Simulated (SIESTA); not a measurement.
YSb:

```xyz
2
Lattice="0.0000 3.0950 3.0950 3.0950 0.0000 3.0950 3.0950 3.0950 0.0000" Properties=species:S:1:pos:R:3 pbc="T T T"
Sb    0.0000    0.0000    0.0000
Y     3.0950    3.0950    3.0950
```

- Program: SIESTA 5.4.2
- Task: single point
- Functional: PBEsol
- Potentials or basis: PseudoDojo 0.4 standard (PBEsol files)
- Basis: DZP (energy shift 0.003 Ry; two zetas on semicore shells)
- Grid cutoff: 800 Ry
- Energy shift: 0.003 Ry
- k mesh: 8 × 8 × 8
- Occupations: fermi-dirac, width 0.05 eV
- Spin: no spin polarisation

On this cell: pressure -2.1 GPa; largest force zero by symmetry; band gap on the k mesh none (metal or under the smearing width).

The same run follows on a disturbed copy (atoms moved at random, drawn with an rms of 0.05 Å):

```
Sb Y
1.0
     0.00000    3.09500    3.09500
     3.09500    0.00000    3.09500
     3.09500    3.09500    0.00000
Sb Y
1 1
Direct
  0.99456 0.00094 0.99519
  0.50423 0.49907 0.50558
```

What changes?

The energy (extrapolated to zero smearing) moves by +6.4 meV/atom; pressure -2.0 GPa; largest force 0.356 eV/Å; band gap on the k mesh none (metal or under the smearing width).

Forces on the atoms (eV/Å):
```
Sb   0.130  0.309  0.119
Y   -0.130 -0.309 -0.119
```

Stress tensor (GPa, compression positive):
```
-2.06 -0.05 -0.02
-0.05 -1.81 -0.04
-0.02 -0.04 -2.07
```

Caveats: the basis of atomic orbitals isn't converged, which shifts pressures, moduli and gaps.

Cost: of two timed runs behind this (PBEsol single point; inputs of 2 atoms), the shorter needed 69 s of wall time and the longer 70 s, on one thread of Intel Xeon Platinum 8488C (Sapphire Rapids). Launch command: `siesta YSb.fdf > YSb.out 2>&1`. The hosts were shared, so the times are rough.
